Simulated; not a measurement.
OsRu: how the axes shrink under pressure

OsRu, P-6m2, a = 2.708 Å, c = 4.286 Å. The structure is a Materials Project entry; whether it is the stable form wasn't checked. The program: PBEsol, PAW, 420 eV, Γ-centred 18×18×10 mesh on 2 atoms, Gaussian smearing 0.10 eV; no spin polarisation. Cell and atoms are relaxed at each pressure, and no other structure is tried, so the rows at high pressure may lie past a change of phase. y = 100 ln(c/c0) with c0 = 4.2859 Å, so nearly a change in per cent. The pressures are the targets, met within 0.06 GPa.

```tsv
P (GPa)	y	100 ln(a/a0)
-1.0	?	?
0.0	0.00	0.00
1.0	-0.07	-0.08
4.0	-0.30	-0.35
12.0	-0.88	-1.00
25.0	-1.72	-1.94
50.0	-3.11	-3.49
90.0	-4.92	-5.48
```

**Question.** Fit y = c1 P + c2 P² to the other rows, give the linear compressibility along c, and predict the missing y.

**Answer.** Least squares on the rows shown. y = −0.07318 P + 0.0002067 P². The linear compressibility along c is −c1/100 = 0.73 per TPa, against 0.83 along a from the same fit to the last column (its missing entry is 0.09): the crystal is about as stiff along both at low pressure. The runs next to zero pressure give 0.80 and 0.88, so a parabola over the whole range misstates the start. With a term in P³ added, the coefficient of P becomes -0.07710, 5 % more, which shows how far this figure hangs on the form. At P = -1.0 the fit asked for gives 0.07. The run gave 0.08, so the fit is 0.01 too low, within the rms miss on the fitted rows (0.02).

Spin–orbit coupling is left out, which can shift energies with elements as heavy as these.

Cost: 8 of the runs behind this (inputs of 2 atoms) took 47 to 92 s of wall time each (median 73 s), on one thread (processor not recorded). For example: PBEsol cell relaxation, 66 s. The program was a development build.
